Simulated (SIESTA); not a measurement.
## PtS under changes of volume

One of the cells (18.672 Å³/atom); the others are scaled copies at fixed shape and fractional positions:

```
Pt S
1.0
     3.49446    0.00000    0.00000
     0.00000    3.49446    0.00000
     0.00000    0.00000    6.11629
Pt S
2 2
Cartesian
  0.0000 1.7472 0.0000
  1.7472 0.0000 3.0581
  0.0000 0.0000 1.5291
  0.0000 0.0000 4.5872
```

The cell comes from a database or a generator and needn't be the stable form of this composition.

| Property | Result |
| --- | --- |
| Program | SIESTA 5.4.2 |
| Functional | LDA |
| Potentials or basis | PseudoDojo 0.4 standard (LDA files) |
| Basis | DZP (energy shift 0.003 Ry; two zetas on semicore shells) |
| Grid cutoff | 800 Ry |
| Energy shift | 0.003 Ry |
| k mesh | 8 × 8 × 5 |
| Occupations | fermi-dirac, width 0.05 eV |
| Spin | no spin polarisation |

```csv
volume (Å³/atom),energy over the lowest point (meV/atom),pressure (GPa),gap on the mesh (eV)
17.552,12.25,6.6,0.48
17.925,1.75,2.6,0.36
18.298,0.00,-0.9,0.26
18.672,5.84,-4.0,0.16
19.045,18.39,-6.6,none
19.419,36.83,-9.0,none
19.792,?,?,?
```

What does the run at 19.792 Å³/atom give?

Energy over the lowest point 60.50 meV/atom; pressure -11.1 GPa; gap on the mesh none.

Worked out: A Birch-Murnaghan fit of order 3 (a polynomial in V^(-2/3)) to the other rows has its minimum at 18.19 Å³/atom with B0 = V·E''(V) = 166 GPa and B' = 5.4 at fixed shape and positions, which overstates the stiffness. It gives 60.33 meV/atom at 19.792 Å³/atom, against the run's 60.50, and -dE/dV = -11.1 GPa, against -11.1.

Energies are extrapolated to zero smearing.

Caveats: short orbitals over semicore shells can move pressures by several GPa; the basis of atomic orbitals isn't converged, which shifts pressures, moduli and gaps; spin-orbit coupling is left out, which moves the levels of the heavy elements (some runs); an odd mesh through Γ misses points on the zone boundary, where band edges often lie (some runs).

A gap of «none» marks a metal or a gap under the smearing width.

Run times: 7 timed runs behind this (LDA single point; inputs of 4 atoms) needed 50 to 57 s of wall time each (median 55 s), on one thread of Intel Xeon Platinum 8488C (Sapphire Rapids). Launch command of the longest: `siesta PtS.fdf > PtS.out 2>&1`. The hosts were shared with other jobs.
